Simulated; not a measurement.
The system is Ga2O3.

```
Ga O
1.0
     2.49125    1.43832    4.47767
    -2.49125    1.43832    4.47767
     0.00000   -2.87665    4.47767
Ga O
4 6
Direct
  0.32754 0.37303 0.43393
  0.12269 0.19965 0.13099
  0.65757 0.66816 0.60678
  0.81180 0.86061 0.86442
  0.57197 0.93750 0.25977
  0.29310 0.54461 0.89917
  0.96916 0.19729 0.57532
  0.48827 0.00283 0.76204
  0.74937 0.42509 0.02939
  0.00853 0.79124 0.43819
```

The cell isn't the ideal one: all atoms moved at random, sigma 0.15 Å a component.

| Property | Result |
| --- | --- |
| Program | unnamed code |
| Task | relaxation of cell and atoms |
| Functional | PBE |
| Dispersion | D4 |
| Potentials or basis | built-in PAW |
| Cutoff | 420 eV (not typed: the program's choice for these potentials) |
| k mesh | 7 × 7 × 7 |
| Occupations | fermi-dirac, width 0.05 eV |
| Spin | no spin polarisation |

At the start: volume 9.63 Å³/atom.

**Question.** Where does the relaxation end?

**Answer.** It ends after 9 steps and the volume is 9.82 Å³/atom (+2.0 %); space group R-3c (No. 167, to 0.05 Å).

Step by step:
```csv
step,energy change (eV),largest force (eV/Å),volume (Å³)
1,0.0000,6.7142,96.27
2,-2.3860,3.7329,99.43
3,-3.4654,1.0969,96.75
4,-3.5955,0.0652,98.12
5,-3.5971,0.0062,98.08
6,-3.5971,0.0006,98.08
7,-3.6076,0.0013,98.08
8,-3.6072,0.0005,98.16
9,-3.6078,0.0005,98.16
```

Final structure:
```yaml
crystal:
  lattice:
    - [2.51033, 1.44934, 4.49671]
    - [-2.51037, 1.44933, 4.49674]
    - [-0.00002, -2.89871, 4.49674]
  atoms:
    - { symbol: Ga, position: [0.35602, 0.35602, 0.35603] }
    - { symbol: Ga, position: [0.14397, 0.14398, 0.14397] }
    - { symbol: Ga, position: [0.64398, 0.64398, 0.64397] }
    - { symbol: Ga, position: [0.85602, 0.85603, 0.85602] }
    - { symbol: O, position: [0.55329, 0.94671, 0.25000] }
    - { symbol: O, position: [0.25000, 0.55329, 0.94671] }
    - { symbol: O, position: [0.94671, 0.25000, 0.55329] }
    - { symbol: O, position: [0.44671, 0.05329, 0.75000] }
    - { symbol: O, position: [0.75000, 0.44671, 0.05329] }
    - { symbol: O, position: [0.05329, 0.75000, 0.44671] }
```

Caveat: the plane-wave basis is chosen anew once the cell has moved, so the energies of steps on either side of that aren't comparable; the pressure holds a Pulay correction of +0.9 GPa for the finite cutoff.

Run time: the PBE+D4 cell relaxation behind this (10 atoms in its input) took 2 min on 4 threads of Intel Xeon 6975P-C (Granite Rapids), with a peak memory of 0.96 GiB. The command was `dft run input.yaml --threads 4 --pin off --max-ram 11264MiB --backend cpu --events-out ev --progress --plain --runs-dir out`. The host was shared, and the program was a development build.
